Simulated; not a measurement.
# Troubleshooting: V₂O₃

We look at V₂O₃: the coordinates of a database entry, unrelaxed (space group R-3c), with 10 atoms per cell. Forces or pressure are large there, so the entry is far from the computed equilibrium and may be faulty or of a sample under other conditions, or the chosen U doesn't suit it. Source: COD entry 1532124, which need not be the ambient phase.

These are results of DFT, PBE+U, PAW, plane waves, scalar-relativistic in a development build ahead of 0.2.0, not measurements.

```yaml
crystal:
  lattice:
    - [2.47120131, 1.42674874, 4.67203]
    - [-2.47120131, 1.42674874, 4.67203]
    - [0.0, -2.85349748, 4.67203]
  atoms:
    - { symbol: O, position: [0.0698, 0.4302, 0.75] }
    - { symbol: O, position: [0.75, 0.0698, 0.4302] }
    - { symbol: O, position: [0.4302, 0.75, 0.0698] }
    - { symbol: O, position: [0.9302, 0.5698, 0.25] }
    - { symbol: O, position: [0.25, 0.9302, 0.5698] }
    - { symbol: O, position: [0.5698, 0.25, 0.9302] }
    - { symbol: V, position: [0.8467, 0.8467, 0.8467], spin: 2.0 }
    - { symbol: V, position: [0.6533, 0.6533, 0.6533], spin: 2.0 }
    - { symbol: V, position: [0.1533, 0.1533, 0.1533], spin: 2.0 }
    - { symbol: V, position: [0.3467, 0.3467, 0.3467], spin: 2.0 }
magnetization:
  spin_polarized: true
hamiltonian:
  xc: pbe
  pseudopotentials: { kind: paw }
  hubbard: { sites: [{ species: V, l: d, u_eff: 4.0 }] }
basis:
  ecutwfc: 420
kpoints:
  mp_grid: { grid: [4, 4, 4] }
scf:
  occupations: { method: gaussian, width: 0.1 }
  lower_state_search: "off"
  algorithm: density_mixing
  max_iter: 60
  mixing: { algorithm: anderson, ndim: 1, beta: 0.1, preconditioner: none }
output:
  forces: true
  stress: true
```

The starting density is a sum of atomic densities.

A static U favours moments and orbital order; the result depends on U and need not be the measured state. Only one magnetic start was run, with no search, so the state need not be the lowest.

Command:
```sh
dft run input.yaml --threads 2 --pin off --max-ram 5120MiB --backend cpu --events-out ev --progress --plain --runs-dir out
```

It took 16 s on 2 threads of Arm Neoverse V2 (shared host), peak memory 0.46 GiB.

```
SCF iter   1: F=—  HF=-15047.027570 eV  |F-HF|=—  |Δ(HF+E_count)|=         —  Δρ=5.91e-2 (↑5.91e-2 ↓3.76e-2)  dr2=6.03e0  dr2_m=7.67e-1  M=8.000 μB ∫|m|=9.785 μB  β_m=1.00  ethr=3.10e-3  ⟨swp⟩=5.9  Hψ=5120  notcnv=0
SCF iter   2: F=—  HF=-15047.275270 eV  |F-HF|=—  |Δ(HF+E_count)|=   2.48e-1  Δρ=3.29e-2 (↑3.29e-2 ↓2.65e-2)  dr2=2.96e0  dr2_m=3.32e-2  M=8.000 μB ∫|m|=9.988 μB  β_m=1.00  ethr=3.10e-3  ⟨swp⟩=2.0  Hψ=2102  notcnv=0  defer=108
SCF iter   3: F=—  HF=-15047.444779 eV  |F-HF|=—  |Δ(HF+E_count)|=   1.70e-1  Δρ=2.60e-2 (↑2.60e-2 ↓2.18e-2)  dr2=1.73e0  dr2_m=1.37e-2  M=8.000 μB ∫|m|=9.911 μB  β_m=1.00  ethr=3.10e-3  ⟨swp⟩=2.0  Hψ=1676  notcnv=0  defer=108
SCF iter   4: F=—  HF=-15047.712621 eV  |F-HF|=—  |Δ(HF+E_count)|=   2.68e-1  Δρ=2.31e-2 (↑2.31e-2 ↓1.88e-2)  dr2=1.21e0  dr2_m=1.22e-2  M=8.000 μB ∫|m|=9.799 μB  β_m=1.00  ethr=1.97e-3  ⟨swp⟩=1.9  Hψ=1605  notcnv=0  defer=108
SCF iter   5: F=—  HF=-15047.992619 eV  |F-HF|=—  |Δ(HF+E_count)|=   2.80e-1  Δρ=2.12e-2 (↑2.12e-2 ↓1.66e-2)  dr2=8.78e-1  dr2_m=1.12e-2  M=8.000 μB ∫|m|=9.729 μB  β_m=1.00  ethr=1.37e-3  ⟨swp⟩=1.5  Hψ=1574  notcnv=0  defer=108
SCF iter   6: F=—  HF=-15048.260334 eV  |F-HF|=—  |Δ(HF+E_count)|=   2.68e-1  Δρ=1.98e-2 (↑1.98e-2 ↓1.52e-2)  dr2=6.71e-1  dr2_m=1.08e-2  M=8.000 μB ∫|m|=9.650 μB  β_m=1.00  ethr=9.98e-4  ⟨swp⟩=1.0  Hψ=1442  notcnv=0  defer=108
SCF iter   7: F=—  HF=-15048.517831 eV  |F-HF|=—  |Δ(HF+E_count)|=   2.57e-1  Δρ=1.88e-2 (↑1.88e-2 ↓1.40e-2)  dr2=5.29e-1  dr2_m=1.04e-2  M=8.000 μB ∫|m|=9.590 μB  β_m=1.00  ethr=7.62e-4  ⟨swp⟩=1.0  Hψ=1407  notcnv=0  defer=108
[... 46 iterations left out ...]
SCF iter  54: F=—  HF=-15051.051454 eV  |F-HF|=—  |Δ(HF+E_count)|=   6.66e-4  Δρ=6.62e-4 (↑6.62e-4 ↓5.45e-4)  dr2=3.14e-4  dr2_m=1.90e-5  M=8.000 μB ∫|m|=8.438 μB  β_m=0.40  ethr=4.16e-7  ⟨swp⟩=1.2  Hψ=1361  notcnv=0  defer=138
SCF iter  55: F=—  HF=-15051.052049 eV  |F-HF|=—  |Δ(HF+E_count)|=   5.95e-4  Δρ=6.16e-4 (↑6.16e-4 ↓5.06e-4)  dr2=2.71e-4  dr2_m=1.65e-5  M=8.000 μB ∫|m|=8.434 μB  β_m=0.40  ethr=3.57e-7  ⟨swp⟩=1.2  Hψ=1366  notcnv=0  defer=138
SCF iter  56: F=—  HF=-15051.052568 eV  |F-HF|=—  |Δ(HF+E_count)|=   5.19e-4  Δρ=5.72e-4 (↑5.72e-4 ↓4.70e-4)  dr2=2.33e-4  dr2_m=1.43e-5  M=8.000 μB ∫|m|=8.431 μB  β_m=0.40  ethr=3.07e-7  ⟨swp⟩=1.2  Hψ=1373  notcnv=0  defer=138
SCF iter  57: F=—  HF=-15051.053006 eV  |F-HF|=—  |Δ(HF+E_count)|=   4.38e-4  Δρ=5.32e-4 (↑5.32e-4 ↓4.37e-4)  dr2=2.01e-4  dr2_m=1.24e-5  M=8.000 μB ∫|m|=8.427 μB  β_m=0.40  ethr=2.65e-7  ⟨swp⟩=1.2  Hψ=1373  notcnv=0  defer=138
SCF iter  58: F=—  HF=-15051.053374 eV  |F-HF|=—  |Δ(HF+E_count)|=   3.68e-4  Δρ=4.95e-4 (↑4.95e-4 ↓4.06e-4)  dr2=1.73e-4  dr2_m=1.05e-5  M=8.000 μB ∫|m|=8.425 μB  β_m=0.40  ethr=2.28e-7  ⟨swp⟩=1.0  Hψ=2987  notcnv=0
SCF iter  59: F=—  HF=-15051.053705 eV  |F-HF|=—  |Δ(HF+E_count)|=   3.31e-4  Δρ=4.61e-4 (↑4.61e-4 ↓3.78e-4)  dr2=1.49e-4  dr2_m=9.24e-6  M=8.000 μB ∫|m|=8.422 μB  β_m=0.40  ethr=1.97e-7  ⟨swp⟩=1.0  Hψ=3002  notcnv=0
SCF iter  60: F=—  HF=-15051.053992 eV  |F-HF|=—  |Δ(HF+E_count)|=   2.87e-4  Δρ=4.29e-4 (↑4.29e-4 ↓3.51e-4)  dr2=1.29e-4  dr2_m=8.06e-6  M=8.000 μB ∫|m|=8.419 μB  β_m=0.40  ethr=1.69e-7  ⟨swp⟩=1.0  Hψ=2996  notcnv=0
did not converge after 60 iterations: onsite_residual = 1.38e-3 (threshold 1.00e-7), under the density mixer `anderson` [...]
```

Question: What is the cause, and what cures it?

Answer: The residual is still falling at the end, but too slowly: by 4.7 decades in 60 iterations (from 6.0e+00 to 1.3e-04 eV); the run has run out of iterations. The setting at fault is “linear mixing, β 0.1, no preconditioner”: with the default settings (MSR1 mixing, preconditioner Kerker) the same cell converges in 21 iterations, ferromagnetic, site moments V7 1.54, V8 1.54, V9 1.54, V10 1.54 μB, total 8.00 μB per cell, a gap of 0.25 eV on the k-mesh. With simple mixing and a small β each step removes only a small part of the error. Changes that cure it: mixing history raised to 8 (26 iterations); a switch to direct minimisation allowed after 20 iterations, with a limit of 60 (41 iterations); iteration limit raised to 200 (137 iterations). No help: Kerker preconditioner added (still too slow, last residual 6e-03 eV).
